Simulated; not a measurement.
**EuZn2P2**

**What was measured.** From “Dipolar Magnetic Interactions and A-type Antiferromagnetic Order in the Zintl Phase Insulator EuZn2P2”, 2022, arxiv:2203.12739, for a bulk crystal of EuZn2P2 at 213 K: lattice constant a 4.08497 ± 0.00018 Å.

“Carrier-induced transition from antiferromagnetic insulator to ferromagnetic metal in the layered phosphide EuZn2P2”, 2024, arxiv:2406.05819 reports, for a powder of EuZn2P2 at 300 K: lattice constant c 7.00784 ± 0.00005 Å.

The results are compared with them further down.

Method: r²SCAN, scalar-relativistic; collinear spin; PAW, 500 eV, 8×8×4 k-mesh, Gaussian smearing of 0.05 eV. The datasets are the program's generated set soft_2.

```
Eu P Zn
1.0
     4.05817    0.00000    0.00000
    -2.02909    3.51448    0.00000
     0.00000    0.00000    6.89145
Eu P Zn
1 2 2
Direct
  0.00000 0.00000 0.00000
  0.66667 0.33333 0.73047
  0.33333 0.66667 0.26953
  0.66667 0.33333 0.36654
  0.33333 0.66667 0.63346
```

The chain of runs began from a structure of the Materials Project database, expanded in volume; all values here are this work's own. Such entries can be computed or ordered models and not known phases.

Magnetic state: ferromagnetic, site spin moments Eu 6.79 μB.

The cell above was scaled in volume, and shape and atoms were relaxed at each volume within its symmetry. Energies are counted from the cell above.

```tsv
V (Å³/atom)	ΔE (meV/atom)	P from the stress (GPa)
18.871	7.77	3.24
19.265	1.91	1.55
19.658	0.00	0.04
20.051	1.63	-1.33
20.444	6.40	-2.54
21.034	18.75	-4.15
```

Q: Do the energies and the pressures agree? Compare −ΔE/ΔV between neighbouring points (1 meV/Å³ = 0.1602 GPa) with the mean of their pressures.

A: 
```json
{"interval (Å³/atom)": "18.87 to 19.26", "−ΔE/ΔV (GPa)": "2.4", "mean P (GPa)": "2.4"}
{"interval (Å³/atom)": "19.26 to 19.66", "−ΔE/ΔV (GPa)": "0.8", "mean P (GPa)": "0.8"}
{"interval (Å³/atom)": "19.66 to 20.05", "−ΔE/ΔV (GPa)": "-0.7", "mean P (GPa)": "-0.6"}
{"interval (Å³/atom)": "20.05 to 20.44", "−ΔE/ΔV (GPa)": "-1.9", "mean P (GPa)": "-1.9"}
{"interval (Å³/atom)": "20.44 to 21.03", "−ΔE/ΔV (GPa)": "-3.4", "mean P (GPa)": "-3.3"}
```
They differ by 0.02 GPa at most.

Q: What do the two routes give for V0, B0 and B0′?

A: A third-order Birch–Murnaghan fit of the energies: V0 = 19.67 Å³/atom, B0 = 72 GPa, B0′ = 4.6. A polynomial of P in ln V, with B = −dP/d ln V at P = 0: V0 = 19.67 Å³/atom, B0 = 72 GPa, B0′ = 4.4.

B0·V0 = 71.7 GPa × 19.67 Å³ = 8.80 eV/atom sets the scale: near the minimum ΔE ≈ ½ B0 V0 x², with x = V/V0 − 1, and a pressure of 0.7 GPa squeezes the volume by about 1 %. At the ends of the curve: x = −4.0 % predicts 7.2 meV/atom and the run gives 7.8; x = +7.0 % predicts 21.3 meV/atom and the run gives 18.8. The curve is steeper than the parabola on the compressed side and flatter on the expanded side: the bulk modulus rises with pressure.

**Against experiment.** Against the measured lattice constant a of EuZn2P2, 4.08497 Å (213 K; “Dipolar Magnetic Interactions and A-type Antiferromagnetic Order in the Zintl Phase Insulator EuZn2P2”, 2022, arxiv:2203.12739), the calculated 4.058 Å is off by -0.7 %. 2 values of this kind are on record (4.08497 to 4.08685 Å); this one was drawn at random, those with a stated uncertainty first. Against the measured lattice constant c of EuZn2P2, 7.00784 Å (300 K; powder; “Carrier-induced transition from antiferromagnetic insulator to ferromagnetic metal in the layered phosphide EuZn2P2”, 2024, arxiv:2406.05819), the calculated 6.891 Å is off by -1.7 %. 2 values of this kind are on record (7.0019 to 7.00784 Å); this one was drawn at random, those with a stated uncertainty first. The calculation is for a static lattice, without zero-point motion or thermal expansion, which are too small to cover a miss of this size.

Semilocal functionals without a Hubbard U often give a metal, as here, for f-electron compounds that are insulators. Scalar-relativistic only: spin–orbit splittings of the heavy atoms' levels are missing. The run wasn't fully tested for a lower electronic state. Site moments are of spin, integrated over atomic spheres. Only parallel moments were tried, so the real magnetic order may be another.

The compression curve describes a moderately stiff solid whose resistance grows smoothly as the ions are pushed together, with no sign of a volume collapse in the range covered. The Eu spin moment of 6.79 μB is close to that of a half-filled 4f shell and fits divalent Eu. With Zn also divalent and P as phosphide, the charges balance, as expected for a Zintl phase.

The cell is too small, and more so along c (-1.7 %) than along a (-0.7 %). In this layered structure, covalent Zn–P bonds hold the slabs together, while largely ionic Eu–P contacts join them along c. The uneven error therefore suggests that the Eu–P contacts are described less well than the Zn–P network. A probable cause is 4f states that are too delocalised and mix too strongly with P 3p, adding bonding between the slabs. The agreement between energies and pressures shows that the curve is numerically consistent, not that its equilibrium volume is accurate. How the compression divides between the two axes remains open.

Run times: 6 of the runs behind this (inputs of 5 atoms) took 39 to 55 s of wall time each (median 43 s), on 4 threads of Arm Neoverse V2. Launch command: `dft run input.yaml --threads 4 --pin off --max-ram 7168MiB --backend cpu --events-out ev --progress --plain --runs-dir out`. The hosts were shared with other jobs. The program was a development build.
